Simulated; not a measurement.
Input and command of a calculation (plane waves; scalar-relativistic PAW potentials unless the input names others):

```yaml
crystal:
  lattice:
    - [2.8022493257, 1.6178794025, 4.5046659983]
    - [-2.8022493257, 1.6178794025, 4.5046659983]
    - [0.0, -3.235758805, 4.5046659983]
  atoms:
    - { symbol: Ni, position: [0.5, 0.0, 0.0] }
    - { symbol: Ni, position: [0.0, 0.0, 0.5] }
    - { symbol: Ni, position: [0.0, 0.5, 0.0] }
    - { symbol: Pb, position: [0.0, 0.0, 0.0] }
    - { symbol: Pb, position: [0.5, 0.5, 0.5] }
    - { symbol: S, position: [0.725509151, 0.725509151, 0.725509151] }
    - { symbol: S, position: [0.274490849, 0.274490849, 0.274490849] }
basis:
  ecutwfc: 420
kpoints:
  mp_grid: { grid: [6, 6, 6] }
hamiltonian:
  xc: pbe
  dispersion: d3bj
scf:
  occupations: { method: gaussian, width: 0.1 }
  conv_thr: 400
  max_iter: 50
output:
  forces: true
  eigenvalues: true
  stress: true
```

```bash
dft run input.yaml --threads 2 --pin off --max-ram 5120MiB --backend cpu --events-out ev --progress --plain --runs-dir out
```

Q: What is wrong with this input?

A: The program refuses it, because of a keyword of another program (scf.conv_thr: not typed → 400). Without that key it is accepted.

Abridged log:
```
Error: YAML parse error: error: line 23 column 3: unknown field `conv_thr`, expected one of max_iter, algorithm, n_extra_bands, self_checks, convergence, lower_state_search, omitted_lower_state_checks, lower_solution_reach, mixing, occupations, eigensolver, initial_density, exx
  --> <input>:23:3
   |
21 | scf:
22 |   occupations: { method: gaussian, width: 0.1 }
23 |   conv_thr: 400
   |   ^ unknown field `conv_thr`, expected one of max_iter, algorithm, n_extra_bands, self_checks, convergence, lower_state_search, omitted_lower_state_checks, lower_solution_reach, mixing, occupations, eigensolver, initial_density, exx
24 |   max_iter: 50
25 | output:
   |
```